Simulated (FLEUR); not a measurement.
# CeO2 (Fm-3m) in FLEUR: further runs

Runs on CeO2. Level: SCAN. Tasks: band structure, equation of state.

All numbers are computed with FLEUR MaX-R8.1 (later development tree); they aren't measurements. Logs are shortened: lines on timing, memory, paths and dates and some standing lists are left out, and cuts for length are marked.

**Measured values to compare with.**

“Atomistic and experimental study on thermal conductivity of bulk and porous cerium dioxide”, 2019, pmc:6474893 quotes, for a bulk crystal of CeO2 at 300 K: bulk modulus 204 GPa.

The runs below are set against these values where they give the same quantity.

**1. Starting point**

The structure is cubic, space group Fm-3m (No. 225). Conventional cell: a = 5.407 Å, b = 5.407 Å, c = 5.407 Å, α = 90.00°, β = 90.00°, γ = 90.00°. Ce (site symmetry m-3m) is surrounded by 8 O at 2.34 Å. O (site symmetry -43m) is surrounded by 4 Ce at 2.34 Å.

**2. Band structure, SCAN, collinear spin, ferromagnetic start**

Contents of inp.xml:

```xml
<?xml version="1.0" encoding="UTF-8" standalone="no"?>
<fleurInput fleurInputVersion="0.39">
   <comment>
      CeO2                                                                                                
   </comment>
   <calculationSetup>
      <cutoffs Kmax="4.47" Gmax="13.9" GmaxXC="13.9" numbands="0"/>
      <scfLoop itmax="60" minDistance="0.00001" maxIterBroyd="15" imix="Anderson" alpha="0.05" precondParam="0.0" spinf="2.0" sdNocoIR="T"/>
      <coreElectrons ctail="F" frcor="F" kcrel="0" coretail_lmax="0"/>
      <xcFunctional name="LibXC" relativisticCorrections="F">
         <LibXCName exchange="mgga_x_scan" correlation="mgga_c_scan"/>
         <AuxGGA exchange="117" correlation="130"/>
      </xcFunctional>
      <magnetism jspins="2"/>
      <soc l_soc="F" theta="0.0" phi="0.0" spav="F"/>
      <expertModes spex="0" secvar="F"/>
      <geometryOptimization l_f="F" forcealpha="1.0" forcemix="BFGS" epsdisp="0.00001" epsforce="0.00001"/>
      <ldaU l_linMix="F" mixParam="0.05" spinf="1.0"/>
   </calculationSetup>
   <cell>
      <bzIntegration valenceElectrons="24.0" mode="hist" fermiSmearingEnergy="0.00183747">
         <kPointListSelection listName="default-1"/>
         <!-- k-points included here -->
         <xi:include xmlns:xi="http://www.w3.org/2001/XInclude" href="kpts.xml"> </xi:include>
[... 37 lines left out ...]
            <stateOccupation state="(2p3/2)" spinUp="1.333333" spinDown="1.333333"/>
         </electronConfig>
         <energyParameters s="2" p="2" d="3" f="4"/>
         <lo type="SCLO" l="0" n="2" eDeriv="2"/>
         <lo type="SCLO" l="1" n="2" eDeriv="2"/>
         <lo type="SCLO" l="2" n="3" eDeriv="2"/>
      </species>
   </atomSpecies>
   <atomGroups>
      <atomGroup species="Cerium (Ce1.000">
         <relPos label="                   1">.0000000000 .0000000000 .0000000000</relPos>
         <force calculate="T" relaxXYZ="TTT"/>
      </atomGroup>
      <atomGroup species="Oxygen (O)">
         <relPos label="                   2">-1.000/4.000 -1.000/4.000 -1.000/4.000</relPos>
         <relPos label="                   3">1.000/4.000 1.000/4.000 1.000/4.000</relPos>
         <force calculate="T" relaxXYZ="TTT"/>
      </atomGroup>
   </atomGroups>
   <output dos="F" band="F" slice="F">
      <checks vchk="F" cdinf="F"/>
      <bandDOS minEnergy="-.5*Htr" maxEnergy="0.5*Htr" sigma="0.015" storeEVData="T"/>
      <vacuumDOS vacdos="F" integ="F" star="F" nstars="0" locx1="0.0" locy1="0.0" locx2="0.0" locy2="0.0" nstm="0" tworkf="0.0"/>
      <unfoldingBand unfoldBand="F" supercellX="1" supercellY="1" supercellZ="1"/>
      <plotting iplot="0" polar="F">
         <plot TwoD="T" vec1="  1.0  0.0  0.0" vec2="  0.0  1.0  0.0" vec3="  0.0  0.0  1.0" zero="  0.0  0.0  0.0" file="plot"/>
      </plotting>
      <chargeDensitySlicing numkpt="0" minEigenval="0.0" maxEigenval="0.0" nnne="0" pallst="F"/>
      <specialOutput eonly="F"/>
      <moessbauerParams electricFieldGradient="T" isomerShift="T" coreHyperfine="T" valenceHyperfine="T"/>
      <magneticCircularDichroism mcd="F" energyLo="-10.0" energyUp="0.0"/>
   </output>
  <!-- We include the file relax.xml here to enable relaxations (see documentation) -->
  <xi:include xmlns:xi="http://www.w3.org/2001/XInclude" href="relax.xml"> <xi:fallback/> </xi:include>
</fleurInput>
```

Contents of crystal.txt:

```
CeO2
&input cartesian=F /
0.0000000000  2.7036500000  2.7036500000
2.7036500000  0.0000000000  2.7036500000
2.7036500000  2.7036500000  0.0000000000
1.8897261246
1.0 1.0 1.0

3
58 0.0000000000  0.0000000000  0.0000000000 : 1.000
8 0.7500000000  0.7500000000  0.7500000000
8 0.2500000000  0.2500000000  0.2500000000

&kpt div1=9 div2=9 div3=9 gamma=T /
```

Contents of inp.xml (bands):

```
<?xml version="1.0" encoding="UTF-8" standalone="no"?>
<fleurInput fleurInputVersion="0.39">
   <comment>
      CeO2                                                                                                
   </comment>
   <calculationSetup>
      <cutoffs Kmax="4.47" Gmax="13.9" GmaxXC="13.9" numbands="0"/>
      <scfLoop itmax="60" minDistance="0.00001" maxIterBroyd="15" imix="Anderson" alpha="0.05" precondParam="0.0" spinf="2.0" sdNocoIR="T"/>
      <coreElectrons ctail="F" frcor="F" kcrel="0" coretail_lmax="0"/>
      <xcFunctional name="LibXC" relativisticCorrections="F">
         <LibXCName exchange="mgga_x_scan" correlation="mgga_c_scan"/>
         <AuxGGA exchange="117" correlation="130"/>
      </xcFunctional>
      <magnetism jspins="2"/>
      <soc l_soc="F" theta="0.0" phi="0.0" spav="F"/>
      <expertModes spex="0" secvar="F"/>
      <geometryOptimization l_f="F" forcealpha="1.0" forcemix="BFGS" epsdisp="0.00001" epsforce="0.00001"/>
      <ldaU l_linMix="F" mixParam="0.05" spinf="1.0"/>
   </calculationSetup>
   <cell>
      <bzIntegration valenceElectrons="24.0" mode="hist" fermiSmearingEnergy="0.00183747">
         <kPointListSelection listName="path-1"/>
         <!-- k-points included here -->
[... 38 lines left out ...]
            <stateOccupation state="(2p3/2)" spinUp="1.333333" spinDown="1.333333"/>
         </electronConfig>
         <energyParameters s="2" p="2" d="3" f="4"/>
         <lo type="SCLO" l="0" n="2" eDeriv="2"/>
         <lo type="SCLO" l="1" n="2" eDeriv="2"/>
         <lo type="SCLO" l="2" n="3" eDeriv="2"/>
      </species>
   </atomSpecies>
   <atomGroups>
      <atomGroup species="Cerium (Ce1.000">
         <relPos label="                   1">.0000000000 .0000000000 .0000000000</relPos>
         <force calculate="T" relaxXYZ="TTT"/>
      </atomGroup>
      <atomGroup species="Oxygen (O)">
         <relPos label="                   2">-1.000/4.000 -1.000/4.000 -1.000/4.000</relPos>
         <relPos label="                   3">1.000/4.000 1.000/4.000 1.000/4.000</relPos>
         <force calculate="T" relaxXYZ="TTT"/>
      </atomGroup>
   </atomGroups>
   <output dos="F" band="T" slice="F">
      <checks vchk="F" cdinf="F"/>
      <bandDOS minEnergy="-.5*Htr" maxEnergy="0.5*Htr" sigma="0.015" storeEVData="T"/>
      <vacuumDOS vacdos="F" integ="F" star="F" nstars="0" locx1="0.0" locy1="0.0" locx2="0.0" locy2="0.0" nstm="0" tworkf="0.0"/>
      <unfoldingBand unfoldBand="F" supercellX="1" supercellY="1" supercellZ="1"/>
      <plotting iplot="0" polar="F">
         <plot TwoD="T" vec1="  1.0  0.0  0.0" vec2="  0.0  1.0  0.0" vec3="  0.0  0.0  1.0" zero="  0.0  0.0  0.0" file="plot"/>
      </plotting>
      <chargeDensitySlicing numkpt="0" minEigenval="0.0" maxEigenval="0.0" nnne="0" pallst="F"/>
      <specialOutput eonly="F"/>
      <moessbauerParams electricFieldGradient="T" isomerShift="T" coreHyperfine="T" valenceHyperfine="T"/>
      <magneticCircularDichroism mcd="F" energyLo="-10.0" energyUp="0.0"/>
   </output>
  <!-- We include the file relax.xml here to enable relaxations (see documentation) -->
  <xi:include xmlns:xi="http://www.w3.org/2001/XInclude" href="relax.xml"> <xi:fallback/> </xi:include>
</fleurInput>
```

Potentials or basis: all-electron, FLAPW.

Command:

```console
$ inpgen -f crystal.txt -profile fastHighL
$ # inp.xml edited to the form shown
$ fleur_MPI
$ fleur_MPI   # second run, on inp.xml (bands)
```

The log of the run:

```text
Welcome to FLEUR        (www.flapw.de)
      MaX-Release 8.1          (www.max-centre.eu)
 func_ids         267         263         267         263
 MetaGGA potential functional detected - V_tau will be computed
 Auxiliary Potential for radial basis: exchange=         117  correlation=         130
The functional 'SCAN exchange of Sun, Ruzsinszky, and Perdew' is an exchange functional, it belongs to the 'MGGA' family and is defined in the reference(s):
[1] J. Sun, A. Ruzsinszky, and J. P. Perdew.,  Phys. Rev. Lett. 115, 036402 (2015)
The functional 'SCAN correlation of Sun, Ruzsinszky, and Perdew' is a correlation functional, it belongs to the 'MGGA' family and is defined in the reference(s):
[1] J. Sun, A. Ruzsinszky, and J. P. Perdew.,  Phys. Rev. Lett. 115, 036402 (2015)
 Using same functional for VXC and EXC

 ========== k-point set info ==========
 Selected k-point list: default-1
 k-point list type: mesh
 9 x 9 x 9
 Number of k points: 35

 ------------Calculation Setup---------------------------
 Number of MPI-tasks      :            1
 Number of PE/node        :            1
 Number of OMP-threads    :            1
 Most efficient MPI parallelization for:
           1           5           7          35
 Additional eigenvalue parallelization possible
 Number of basis functions:          524
 Approximate size of matrices (H+S) per k-point:         0.004 GB
 --------------------------------------------------------
The functional 'Hammer, Hansen, and Norskov' is an exchange functional, it belongs to the 'GGA' family and is defined in the reference(s):
[1] B. Hammer, L. B. Hansen, and J. K. Nørskov.,  Phys. Rev. B 59, 7413 (1999)
The functional 'Perdew, Burke & Ernzerhof' is a correlation functional, it belongs to the 'GGA' family and is defined in the reference(s):
[1] J. P. Perdew, K. Burke, and M. Ernzerhof.,  Phys. Rev. Lett. 77, 3865 (1996)
[2] J. P. Perdew, K. Burke, and M. Ernzerhof.,  Phys. Rev. Lett. 78, 1396 (1997)
 Using same functional for VXC and EXC
 Using auxiliary GGA potential for the first iteration of MetaGGA calculation.
 Reset of history
 Reset of history
 Iteration:     1   Distance:      48.87445266 me/bohr^3
The functional 'Hammer, Hansen, and Norskov' is an exchange functional, it belongs to the 'GGA' family and is defined in the reference(s):
[1] B. Hammer, L. B. Hansen, and J. K. Nørskov.,  Phys. Rev. B 59, 7413 (1999)
The functional 'Perdew, Burke & Ernzerhof' is a correlation functional, it belongs to the 'GGA' family and is defined in the reference(s):
[1] J. P. Perdew, K. Burke, and M. Ernzerhof.,  Phys. Rev. Lett. 77, 3865 (1996)
[2] J. P. Perdew, K. Burke, and M. Ernzerhof.,  Phys. Rev. Lett. 78, 1396 (1997)
 Using same functional for VXC and EXC
 Iteration:     2   Distance:      43.97825996 me/bohr^3
The functional 'Hammer, Hansen, and Norskov' is an exchange functional, it belongs to the 'GGA' family and is defined in the reference(s):
[1] B. Hammer, L. B. Hansen, and J. K. Nørskov.,  Phys. Rev. B 59, 7413 (1999)
The functional 'Perdew, Burke & Ernzerhof' is a correlation functional, it belongs to the 'GGA' family and is defined in the reference(s):
[1] J. P. Perdew, K. Burke, and M. Ernzerhof.,  Phys. Rev. Lett. 77, 3865 (1996)
[2] J. P. Perdew, K. Burke, and M. Ernzerhof.,  Phys. Rev. Lett. 78, 1396 (1997)
 Using same functional for VXC and EXC
 Iteration:     3   Distance:      39.61839506 me/bohr^3
The functional 'Hammer, Hansen, and Norskov' is an exchange functional, it belongs to the 'GGA' family and is defined in the reference(s):
[1] B. Hammer, L. B. Hansen, and J. K. Nørskov.,  Phys. Rev. B 59, 7413 (1999)
The functional 'Perdew, Burke & Ernzerhof' is a correlation functional, it belongs to the 'GGA' family and is defined in the reference(s):
[1] J. P. Perdew, K. Burke, and M. Ernzerhof.,  Phys. Rev. Lett. 77, 3865 (1996)
[2] J. P. Perdew, K. Burke, and M. Ernzerhof.,  Phys. Rev. Lett. 78, 1396 (1997)
 Using same functional for VXC and EXC
 Iteration:     4   Distance:      53.19100289 me/bohr^3
The functional 'Hammer, Hansen, and Norskov' is an exchange functional, it belongs to the 'GGA' family and is defined in the reference(s):
[1] B. Hammer, L. B. Hansen, and J. K. Nørskov.,  Phys. Rev. B 59, 7413 (1999)
The functional 'Perdew, Burke & Ernzerhof' is a correlation functional, it belongs to the 'GGA' family and is defined in the reference(s):
[1] J. P. Perdew, K. Burke, and M. Ernzerhof.,  Phys. Rev. Lett. 77, 3865 (1996)
[2] J. P. Perdew, K. Burke, and M. Ernzerhof.,  Phys. Rev. Lett. 78, 1396 (1997)
 Using same functional for VXC and EXC
 Iteration:     5   Distance:      52.75417637 me/bohr^3
The functional 'Hammer, Hansen, and Norskov' is an exchange functional, it belongs to the 'GGA' family and is defined in the reference(s):
[1] B. Hammer, L. B. Hansen, and J. K. Nørskov.,  Phys. Rev. B 59, 7413 (1999)
The functional 'Perdew, Burke & Ernzerhof' is a correlation functional, it belongs to the 'GGA' family and is defined in the reference(s):
[1] J. P. Perdew, K. Burke, and M. Ernzerhof.,  Phys. Rev. Lett. 77, 3865 (1996)
[2] J. P. Perdew, K. Burke, and M. Ernzerhof.,  Phys. Rev. Lett. 78, 1396 (1997)
 Using same functional for VXC and EXC
 Iteration:     6   Distance:      65.84668717 me/bohr^3
The functional 'Hammer, Hansen, and Norskov' is an exchange functional, it belongs to the 'GGA' family and is defined in the reference(s):
[1] B. Hammer, L. B. Hansen, and J. K. Nørskov.,  Phys. Rev. B 59, 7413 (1999)
The functional 'Perdew, Burke & Ernzerhof' is a correlation functional, it belongs to the 'GGA' family and is defined in the reference(s):
[1] J. P. Perdew, K. Burke, and M. Ernzerhof.,  Phys. Rev. Lett. 77, 3865 (1996)
[2] J. P. Perdew, K. Burke, and M. Ernzerhof.,  Phys. Rev. Lett. 78, 1396 (1997)
 Using same functional for VXC and EXC
[... 152 lines left out ...]
[2] J. P. Perdew, K. Burke, and M. Ernzerhof.,  Phys. Rev. Lett. 78, 1396 (1997)
 Using same functional for VXC and EXC
 Iteration:    29   Distance:       0.00001614 me/bohr^3
The functional 'Hammer, Hansen, and Norskov' is an exchange functional, it belongs to the 'GGA' family and is defined in the reference(s):
[1] B. Hammer, L. B. Hansen, and J. K. Nørskov.,  Phys. Rev. B 59, 7413 (1999)
The functional 'Perdew, Burke & Ernzerhof' is a correlation functional, it belongs to the 'GGA' family and is defined in the reference(s):
[1] J. P. Perdew, K. Burke, and M. Ernzerhof.,  Phys. Rev. Lett. 77, 3865 (1996)
[2] J. P. Perdew, K. Burke, and M. Ernzerhof.,  Phys. Rev. Lett. 78, 1396 (1997)
 Using same functional for VXC and EXC
 Iteration:    30   Distance:       0.00002290 me/bohr^3
The functional 'Hammer, Hansen, and Norskov' is an exchange functional, it belongs to the 'GGA' family and is defined in the reference(s):
[1] B. Hammer, L. B. Hansen, and J. K. Nørskov.,  Phys. Rev. B 59, 7413 (1999)
The functional 'Perdew, Burke & Ernzerhof' is a correlation functional, it belongs to the 'GGA' family and is defined in the reference(s):
[1] J. P. Perdew, K. Burke, and M. Ernzerhof.,  Phys. Rev. Lett. 77, 3865 (1996)
[2] J. P. Perdew, K. Burke, and M. Ernzerhof.,  Phys. Rev. Lett. 78, 1396 (1997)
 Using same functional for VXC and EXC
 Iteration:    31   Distance:       0.00001583 me/bohr^3
The functional 'Hammer, Hansen, and Norskov' is an exchange functional, it belongs to the 'GGA' family and is defined in the reference(s):
[1] B. Hammer, L. B. Hansen, and J. K. Nørskov.,  Phys. Rev. B 59, 7413 (1999)
The functional 'Perdew, Burke & Ernzerhof' is a correlation functional, it belongs to the 'GGA' family and is defined in the reference(s):
[1] J. P. Perdew, K. Burke, and M. Ernzerhof.,  Phys. Rev. Lett. 77, 3865 (1996)
[2] J. P. Perdew, K. Burke, and M. Ernzerhof.,  Phys. Rev. Lett. 78, 1396 (1997)
 Using same functional for VXC and EXC
 Iteration:    32   Distance:       0.00001435 me/bohr^3
The functional 'Hammer, Hansen, and Norskov' is an exchange functional, it belongs to the 'GGA' family and is defined in the reference(s):
[1] B. Hammer, L. B. Hansen, and J. K. Nørskov.,  Phys. Rev. B 59, 7413 (1999)
The functional 'Perdew, Burke & Ernzerhof' is a correlation functional, it belongs to the 'GGA' family and is defined in the reference(s):
[1] J. P. Perdew, K. Burke, and M. Ernzerhof.,  Phys. Rev. Lett. 77, 3865 (1996)
[2] J. P. Perdew, K. Burke, and M. Ernzerhof.,  Phys. Rev. Lett. 78, 1396 (1997)
 Using same functional for VXC and EXC
 Iteration:    33   Distance:       0.00000433 me/bohr^3

 ********************************************************************
 Run finished successfully
 Stop message:
   all done
 ********************************************************************
```

It took 3.8 min on 1 thread of Arm Neoverse V1, shared host; peak memory 0.14 GiB.

What came out:

| Quantity | Value |
| --- | --- |
| Free energy | -245353.3799 eV |
| Band gap on the k mesh | 2.43 eV, indirect (least direct gap 2.50 eV) |
| Band gap along the path | 2.36 eV, indirect (least direct gap 2.48 eV) |
| Net moment | 0.00 μB per cell |
| Valence electrons inside the program's atomic spheres | Ce 8.87; O 5.23 (radii Ce 2.48, O 1.61 bohr) |

Levels at the corners of the path, in eV from the valence-band top:
Spin up:
```csv
point,band 10,band 11,band 12,band 13,band 14,band 15
Γ,-0.62,-0.62,-0.62,2.78,2.78,2.78
X,-0.87,-0.87,-0.64,2.48,2.52,2.52
W,-1.10,-0.77,-0.74,2.43,2.59,2.59
K,-1.32,-0.79,-0.36,2.44,2.57,2.65
Γ,-0.62,-0.62,-0.62,2.78,2.78,2.78
L,-1.25,-0.80,-0.80,2.36,2.60,2.60
U,-1.32,-0.79,-0.36,2.44,2.57,2.65
W,-1.10,-0.77,-0.74,2.43,2.59,2.59
L,-1.25,-0.80,-0.80,2.36,2.60,2.60
K,-1.32,-0.79,-0.36,2.44,2.57,2.65
U,-1.32,-0.79,-0.36,2.44,2.57,2.65
X,-0.87,-0.87,-0.64,2.48,2.52,2.52
```
Spin down:
| point | band 9 | band 10 | band 11 | band 12 | band 13 | band 14 | band 15 | band 16 |
| --- | --- | --- | --- | --- | --- | --- | --- | --- |
| Γ | -4.01 | -0.62 | -0.62 | -0.62 | 2.78 | 2.78 | 2.78 | 2.95 |
| X | -1.22 | -0.87 | -0.87 | -0.64 | 2.48 | 2.52 | 2.52 | 2.69 |
| W | -1.10 | -1.10 | -0.77 | -0.74 | 2.43 | 2.59 | 2.59 | 2.86 |
| K | -1.50 | -1.32 | -0.79 | -0.36 | 2.44 | 2.57 | 2.65 | 2.69 |
| Γ | -4.01 | -0.62 | -0.62 | -0.62 | 2.78 | 2.78 | 2.78 | 2.95 |
| L | -1.33 | -1.25 | -0.80 | -0.80 | 2.36 | 2.60 | 2.60 | 2.79 |
| U | -1.50 | -1.32 | -0.79 | -0.36 | 2.44 | 2.57 | 2.65 | 2.69 |
| W | -1.10 | -1.10 | -0.77 | -0.74 | 2.43 | 2.59 | 2.59 | 2.86 |
| L | -1.33 | -1.25 | -0.80 | -0.80 | 2.36 | 2.60 | 2.60 | 2.79 |
| K | -1.50 | -1.32 | -0.79 | -0.36 | 2.44 | 2.57 | 2.65 | 2.69 |
| U | -1.50 | -1.32 | -0.79 | -0.36 | 2.44 | 2.57 | 2.65 | 2.69 |
| X | -1.22 | -0.87 | -0.87 | -0.64 | 2.48 | 2.52 | 2.52 | 2.69 |

Core levels (eV from the Fermi level):
```tsv
atom	levels
1 Ce	1s1/2 -40231.3, 2s1/2 -6433.8, 2p1/2 -6073.0, 2p3/2 -5626.5, 3s1/2 -1381.1, 3p1/2 -1228.6, 3p3/2 -1140.8, 4s1/2 -274.5, 3d3/2 -874.5, 3d5/2 -855.7, 4p1/2 -217.8, 4p3/2 -198.9, 4d3/2 -105.8, 4d5/2 -102.5
2 O	1s1/2 -503.4
3 O	1s1/2 -503.4
```

Caveat: the magnetic or orbital state may not be the lowest; the meta-GGA is that of a development version, with a GGA for the radial functions and cores and without core tails; spin-orbit coupling is left out, which moves the levels of the heavy elements; without U or exact exchange the f levels are misplaced, which can shift volumes. The state reached can hang on the start; a lower one may exist.

(Part 1 of 2 ends here.)
